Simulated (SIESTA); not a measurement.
Runs of SIESTA 5.4.2 on Cd3Pt4. The cell holds a slab with vacuum, 7 atoms: a = 2.985 Å, b = 2.985 Å, c = 26.538 Å, α = 90.00°, β = 90.00°, γ = 90.00°. 

| potentials or basis | gap on the mesh (eV) | largest force (eV/Å) |
| --- | --- | --- |
| PseudoDojo 0.4 standard (PBE files), DZP (energy shift 0.003 Ry; two zetas on semicore shells) | none | 0.43 |
| unnamed code (PBE files), DZP (energy shift 0.003 Ry; two zetas on semicore shells) | none | (a) |
| SPMS 1.0 (PBE files) or PseudoDojo by element, DZP (energy shift 0.003 Ry; two zetas on semicore shells) | none | 0.48 |
| PseudoDojo 0.4 stringent (PBE files), DZP (energy shift 0.003 Ry; two zetas on semicore shells) | none | 0.46 |
| SG15 1.2 (PBE files) or PseudoDojo by element, DZP (energy shift 0.003 Ry; two zetas on semicore shells) | none | 0.51 |
| PseudoDojo 0.5 standard (PBE files), DZP (energy shift 0.003 Ry; two zetas on semicore shells) | none | 0.43 |

Alike in all rows: task band structure; level PBE; no spin polarisation; cell as given; k mesh 9 × 9 × 1; smearing fermi-dirac 0.05 eV; grid cutoff 800 Ry; energy shift 0.003 Ry.

Q: Fill in the values left out.

A: (a) 0.34.

Caveats: spin-orbit coupling is left out, which moves the levels of the heavy elements; the basis of atomic orbitals isn't converged, which shifts pressures, moduli and gaps; the valence orbitals were made in a potential fitted to the semicore shell under them, which widens gaps by tenths of an eV or more (some runs).

A k mesh can miss the band edges, and the runs leave out spin-orbit coupling on Cd, Pt.

A gap of «none» marks a metal or a gap under the smearing width.

Cost: 6 timed runs behind this (PBE band structure; inputs of 7 atoms) took 75 s to 2.1 min of wall time each (median 2 min), on one thread of Arm Neoverse V2. Launch command of the longest: `siesta Cd3Pt4.fdf > Cd3Pt4.out 2>&1`. The hosts were shared with other jobs.
